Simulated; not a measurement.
**MgScAlO4: properties at the relaxed cell**

The task here is to estimate one member of a computed series from the others.

Computed with an electronic-structure code (DFT PBE, scalar-relativistic, plane waves, PAW, unless a step's input says otherwise).

1 further run of the same task is left out (set aside as unsound or not needed).

### The starting structure

The structure is trigonal, space group R3m (No. 160). Conventional cell: a = 3.267 Å, b = 3.267 Å, c = 25.071 Å, α = 90.00°, β = 90.00°, γ = 120.00°. Mg (site symmetry 3m) is surrounded by 4 O at 1.97 to 2.00 Å. Sc (site symmetry 3m) is surrounded by 6 O at 2.15 Å. Al (site symmetry 3m) has 5 O at 1.87 to 1.89 Å as nearest neighbours. O (site symmetry 3m) is surrounded by 3 Al at 1.89 Å. Around O (site symmetry 3m) lie 1 Al at 1.88 Å and 3 Mg at 1.97 Å. Around O (site symmetry 3m) lie 1 Mg at 2.00 Å and 3 Sc at 2.15 Å. O (site symmetry 3m) has 1 Al at 1.87 Å and 3 Sc at 2.15 Å as nearest neighbours.

As a file:

```cif
data_structure
_symmetry_space_group_name_H-M 'P 1'
_symmetry_Int_Tables_number 1
_cell_length_a 8.5672
_cell_length_b 8.5672
_cell_length_c 8.5672
_cell_angle_alpha 21.984
_cell_angle_beta 21.984
_cell_angle_gamma 21.984
_cell_volume 77.25
loop_
_atom_site_label
_atom_site_type_symbol
_atom_site_fract_x
_atom_site_fract_y
_atom_site_fract_z
_atom_site_occupancy
Mg1 Mg 0.78278 0.78278 0.78278 1
Sc1 Sc 0.99542 0.99542 0.99542 1
Al1 Al 0.21329 0.21329 0.21329 1
O1 O 0.87924 0.87924 0.87924 1
O2 O 0.13811 0.13811 0.13811 1
O3 O 0.70306 0.70306 0.70306 1
O4 O 0.28779 0.28779 0.28779 1
```

It goes back to an entry of the Materials Project, which need not be the stable form.

This cell was relaxed beforehand with the same method: volume 11.04 Å³/atom, gap on the mesh 4.25 eV.

Set-up of the first run:

input.yaml reads:

```yaml
crystal:
  lattice:
    - [1.6170532987, 0.9336061573, 8.2725730333]
    - [-1.6170532987, 0.9336061573, 8.2725730333]
    - [0.0, -1.8672123146, 8.2725730333]
  atoms:
    - { symbol: Mg, position: [0.7827788344, 0.7827788344, 0.7827788344] }
    - { symbol: Sc, position: [0.9954189635, 0.9954189635, 0.9954189635] }
    - { symbol: Al, position: [0.2132889962, 0.2132889962, 0.2132889962] }
    - { symbol: O, position: [0.8792434283, 0.8792434283, 0.8792434283] }
    - { symbol: O, position: [0.1381128668, 0.1381128668, 0.1381128668] }
    - { symbol: O, position: [0.7030609101, 0.7030609101, 0.7030609101] }
    - { symbol: O, position: [0.2877926607, 0.2877926607, 0.2877926607] }
basis:
  ecutwfc: 420
kpoints:
  mp_grid: { grid: [9, 9, 9] }
hamiltonian:
  xc: pbe
scf:
  occupations: { method: gaussian, width: 0.02 }
output:
  forces: true
  stress: true
  eigenvalues: true
relax:
  adjacent_minimum: "off"
  f_tol: 0.01
  max_steps: 30
  cell: { stress_tol: 0.1, fix: [volume] }
```

The run is started by

```console
$ dft run input.yaml --threads 2 --pin off --max-ram 5120MiB --backend cpu --events-out ev --progress --plain --runs-dir out
```

Among the steps run: Point at V/V0 = 0.97; Volume × 1.03; Point at V/V0 = 0.94; Point at V/V0 = 1.06; Volume × 0.91; The cell scaled to 1.10 of its volume; Point at V/V0 = 0.88.

One of the session's tables, all rows but one given; the rest of the session is left out.

It belongs to the step «Equation of state». 

| volume (Å³/atom) | energy above the lowest point (meV/atom) | pressure (GPa) | gap on the mesh (eV) |
| --- | --- | --- | --- |
| 9.712 | 100.6 | 27.11 | 4.91 |
| 10.043 | 53.5 | 18.70 | 4.80 |
| 10.374 | 22.5 | 11.49 | 4.67 |
| 10.705 | ? | ? | ? |
| 11.036 | 0.0 | 0.00 | 4.25 |
| 11.367 | 4.8 | -4.55 | 4.05 |
| 11.698 | 18.3 | -8.44 | 3.87 |
| 12.140 | 47.7 | -12.75 | 3.63 |

Estimate the missing values for volume (Å³/atom) = 10.705.

Worked estimate for «energy above the lowest point (meV/atom)». A straight line through the neighbours (10.374, 22.5) and (11.036, 0.0) gives 22.5 + (0.0 − 22.5) × (10.705 − 10.374) / (11.036 − 10.374) = 11.2; a parabola fitted to 4 rows on both sides gives 5.3.

The run gave: energy above the lowest point (meV/atom): 5.3; pressure (GPa): 5.30; gap on the mesh (eV): 4.45. In «energy above the lowest point (meV/atom)» the line misses by +5.9 and the parabola by 0.0.

Wall times with 7 atoms in the input, where recorded: PBE fixed-volume relaxation (7 runs), 38 to 95 s each; PBE cell relaxation, 78 s. They ran on 2 threads of Arm Neoverse V1. Each time covers all that its run computed. The hosts were shared, so the times are rough. The program was a development build.
